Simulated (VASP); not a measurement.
Crystal: TlF.

```xyz
2
Lattice="0.0000 2.7475 3.0400 2.5900 0.0000 3.0400 2.5900 2.7475 0.0000" Properties=species:S:1:pos:R:3 pbc="T T T"
Tl    0.0000    0.0000    0.0000
F     2.5900    2.7475    3.0400
```

```yaml
Program: VASP 6.6.1
Task: relaxation of cell and atoms
Functional: PBE
Potentials_or_basis: VASP PAW PBE potentials, release 64 (Tl_d, F)
Cutoff: 600 eV
k_mesh: 8 × 8 × 8
Occupations: gaussian, width 0.02 eV
Spin: no spin polarisation
```

At the start: pressure 3.6 GPa; volume 21.63 Å³/atom.

Task: Where does the relaxation end?

Result: Over 13 steps the energy falls by 47.4 meV/atom and the volume is 22.88 Å³/atom (+5.8 %); space group Fm-3m (No. 225, to 0.05 Å).

The path:
```csv
step,energy change (eV),largest force (eV/Å),pressure (GPa),volume (Å³)
1,0.0000,0.0000,3.65,43.27
2,-0.0698,0.0000,0.25,46.39
3,-0.0738,0.0000,-0.97,48.05
4,-0.0744,0.0000,-0.69,47.64
5,-0.0813,0.0000,-0.52,47.10
6,-0.0922,0.0000,0.10,45.74
7,-0.0929,0.0000,0.48,45.12
8,-0.0931,0.0000,0.37,45.29
9,-0.0945,0.0000,0.07,45.67
10,-0.0945,0.0000,-0.01,45.80
11,-0.0947,0.0000,-0.01,45.78
12,-0.0947,0.0000,0.00,45.75
13,-0.0947,0.0000,0.00,45.76
```

Final structure:
```yaml
crystal:
  lattice:
    - [0.00000, 2.84005, 2.83934]
    - [2.83758, 0.00000, 2.83934]
    - [2.83758, 2.84005, 0.00000]
  atoms:
    - { symbol: Tl, position: [0.00000, 0.00000, 0.00000] }
    - { symbol: F, position: [0.50000, 0.50000, 0.50000] }
```

Run time: the PBE cell relaxation behind this (2 atoms in its input) took 4.5 min of wall time on one MPI rank of Intel Xeon Platinum 8488C (Sapphire Rapids). Launch command: `mpirun -np 1 vasp_std > vasp.out`. The host was shared, so the time is rough.
